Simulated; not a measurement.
MnSe: the effect of functional

MnSe:

```xyz
2
Lattice="0.0000 2.8707 2.8707 2.8707 0.0000 2.8707 2.8707 2.8707 0.0000" Properties=species:S:1:pos:R:3 pbc="T T T"
Se    4.3060    4.3060    4.3060
Mn    0.0000    0.0000    0.0000
```

The cell isn't the ideal one: volume scaled by 0.96.

Alike in all runs:

```yaml
Program: an electronic-structure code
Task: single point
Potentials_or_basis: built-in PAW
k_mesh: 8 × 8 × 8
Occupations: fermi-dirac, width 0.05 eV
Spin: collinear spin, ferromagnetic start
Starting_moments: "[0.0, 4.0] μB"
```

```tsv
functional	cutoff	gap on the mesh (eV)	pressure (GPa)	moment (μB)
LDA	420 eV (not typed: the program's choice for these potentials)	none	-1.9	4.66
PBEsol	420 eV (not typed: the program's choice for these potentials)	?	?	?
r2SCAN	500 eV (not typed: the program's choice for these potentials)	0.27	6.3	5.00
```

**Question.** What does the run with functional PBEsol give?

**Answer.** gap on the mesh none; pressure 1.5 GPa; moment 4.79 μB.

Caveats: a cell with one magnetic atom can't hold antiferromagnetic order, which such compounds often take; the PAW data sets come from PBE, with cores solved anew for the run's functional, which leaves a small shift of forces and pressure; semilocal functionals often make such compounds metallic where correlation or magnetic order opens a gap, which also shifts bond lengths (some runs); the magnetic or orbital state may not be the lowest (some runs).

A k mesh can miss the band edges.

A gap of «none» marks a metal or a gap under the smearing width.

Wall time of the runs with 2 atoms in the input: PBEsol single point, 4.9 s on 2 threads of Arm Neoverse V2; LDA single point, 5 s on 2 threads of Arm Neoverse V1; r2SCAN single point, 17 s on one thread of Intel Xeon at 2.3 GHz. Launch command of the longest: `dft run input.yaml --threads 1 --pin off --max-ram 3584MiB --backend cpu --events-out ev --progress --plain --runs-dir out`. This isn't a like-for-like benchmark. The hosts were shared, so the times are rough. The program was a development build.
